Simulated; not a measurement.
# Si: electrons, doping and thermopower

Plane-wave DFT, PBE, scalar-relativistic PAW potentials, cutoff 420 eV, no spin-orbit coupling; no spin polarisation. Si in space group Fd-3m. Boltzmann transport at 300 K in rigid bands with one relaxation time, bands interpolated from the k mesh 10×10×10; values are means over x, y, z.

| electrons (cm⁻³) | size of S (μV/K) | σ/τ (Ω⁻¹ m⁻¹ s⁻¹) |
| --- | --- | --- |
| 10^18 | 507.3 | 9.71e+16 |
| 10^19 | ? | 9.66e+17 |
| 10^20 | 135.5 | 9.2e+18 |
| 10^21 | 47.6 | 7.56e+19 |

Question: Take the lowest doping as non-degenerate: get the effective density of states and the masses, and predict the missing S.

Answer: For parabolic bands and one τ, |S| = (k_B/e)(5/2 − η) with k_B/e = 86.17 μV/K and n = N e^η. The first row gives η = -3.39, N = 2.96×10¹⁹ cm⁻³ and, from N = 2.509×10¹⁹ cm⁻³ × m_d^(3/2), a density-of-states mass of 1.12 mₑ (all valleys and bands together). σ/τ = ne²/m_c gives a conductivity mass of 0.29 mₑ; m_d is 3.8 times m_c, the sign of several valleys, several bands or anisotropy. A decade of doping costs (k_B/e) ln 10 = 198.4 μV/K, which predicts 309 μV/K; the run gave 311.4. There η is about -1.1, where Fermi statistics begin to count, but their first corrections to η and to the mean carrier energy nearly cancel, so the rule still holds. At 10^21 cm⁻³ the rule would give -88 μV/K against 47.6: the gas is degenerate there. Scattering that depends on energy changes the 5/2, and whether such doping can be reached wasn't computed.

Cost: about 1.9 core-minutes for the runs cited, on Arm Neoverse V2 (shared hosts).

The thermopower falls with doping because the Fermi level climbs towards and then into the conduction band, so that the mean energy carried per electron, measured from that level, shrinks. The gap between the two masses fits the known band edge of silicon: equivalent, elongated valleys along Γ–X. Their number raises the density-of-states mass, while the light transverse directions keep the conductivity mass low.

σ/τ grows slightly less than in proportion to the electron count, most visibly in the last decade. Degeneracy alone can't cause this, since in parabolic bands σ/τ per electron doesn't depend on filling. It suggests non-parabolic valleys or heavier states higher in the band, though interpolation error may contribute.

The product S²σ/τ rises at every step but is almost flat between 10^20 and 10^21 cm⁻³. As impurity scattering shortens τ in real crystals, the best power factor probably lies at lower doping than this product implies. Phonon drag, which adds to the thermopower of lightly doped silicon, isn't included.
